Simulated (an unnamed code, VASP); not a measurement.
# TiSi, level by level in two programs

```xyz
2
Lattice="1.7916 -2.0890 0.0000 1.7916 2.0890 0.0000 0.0000 0.0000 3.7525" Properties=species:S:1:pos:R:3 pbc="T T T"
Ti    1.7916    0.0000    0.0000
Si    0.0000    0.0000    1.8763
```

Change from the starting cell: volume scaled by 0.96.

Single points on this cell with VASP 6.6.1 and the unnamed code. Each row is one pair of runs. Alike in all rows: spin: off; k mesh: 10 × 10 × 7; smearing: fermi-dirac, width 0.05 eV; VASP's potentials, cutoff: VASP PAW PBE potentials, release 64 (Ti_sv, Si), 520 eV.

| level | unnamed code's potentials, cutoff | gap on the k mesh at the Fermi level (eV), VASP | gap on the k mesh at the Fermi level (eV), the unnamed code | pressure (GPa), VASP | pressure (GPa), the unnamed code | largest component of the traceless stress (GPa), VASP | largest component of the traceless stress (GPa), the unnamed code |
| --- | --- | --- | --- | --- | --- | --- | --- |
| PBE | unnamed-code PAW, 420 eV | none | none | 6.0 | 6.1 | 1.38 | 1.35 |
| PBE | unnamed-code PAW earlier set, 910 eV | none | none | 6.0 | 6.1 | 1.38 | 1.34 |
| PBE | JTH PAW, 1230 eV | none | none | 6.0 | 6.4 | 1.38 | 1.32 |
| PBE | SPMS NC, 707 eV | none | none | 6.0 | 6.1 | 1.38 | 1.33 |
| PBE | PseudoDojo standard (PBE files), 1143 eV | none | none | 6.0 | 6.1 | 1.38 | 1.31 |
| PBE | PseudoDojo stringent (PBE files), 1143 eV | none | none | 6.0 | 6.1 | 1.38 | 1.31 |
| PBE | unnamed-code NC, 1155 eV | none | none | 6.0 | 6.1 | 1.38 | 1.31 |
| PBEsol | unnamed-code PAW, 420 eV | none | none | 1.5 | 1.5 | 1.39 | 1.32 |

Pressure (GPa): the two programs differ by at most 0.35; largest component of the traceless stress (GPa): the two programs differ by at most 0.069.

A gap of «none» marks a metal or a gap that the smearing closes.

Caveats: the PAW data sets were made with another functional, which shifts forces and pressure a little (VASP); the PAW data sets come from PBE, with cores solved anew for the run's functional, which leaves a small shift of forces and pressure (unnamed code).

Wall times: PBEsol single point in the unnamed code, 4.5 s on one thread; PBE single point in the unnamed code (7 runs), 2.1 to 7.7 s each on 2 threads. They ran on various Arm Neoverse and Intel Xeon processors. Each time covers all that its run computed. The hosts were shared with other jobs. The unnamed code was a development build.
